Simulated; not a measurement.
## NbAs₂ (C2/m)

These are results of DFT PBEsol, scalar-relativistic, plane waves, PAW, not measurements.

Cutoff 420 eV; k points 12×12×6 on the computed 6-atom cell (Γ-centred); Gaussian smearing, width 0.10 eV; no spin polarisation.

The structure is relaxed at this level of theory with its symmetry kept.

```
Nb As
1.0
     4.66658   -1.68071    0.00105
     4.66658    1.68071    0.00105
    -3.81515    0.00000    6.77213
Nb As
2 4
Direct
  0.15683 0.15683 0.19562
  0.84317 0.84317 0.80438
  0.40519 0.40519 0.10822
  0.59481 0.59481 0.89178
  0.85881 0.85881 0.47171
  0.14119 0.14119 0.52829
```

```json
{
 "Space group": "C2/m (No. 12)",
 "Volume per atom": "119.5 bohr³",
 "Formation energy from the elements' standard states (uncorrected)": "-0.594 eV/atom",
 "Kohn–Sham band gap": "none (metal)",
 "Density of states at the Fermi level": "0.40 states/eV per cell",
 "Löwdin character within 0.5 eV of the Fermi level": "Nb 4d 63 %, As 4p 32 %",
 "Bader charges (e)": "Nb (2 in the cell) 1.12, As (2 in the cell) -0.70, As (2 in the cell) -0.41"
}
```

Cost: 3 timed runs behind this took 1 s to 4.7 min of wall time each, on 1 to 4 threads of Arm Neoverse V2 (where recorded). Among them: PBEsol single point, 4.7 min on one thread. Some hosts were shared with other jobs. The program was a development build.
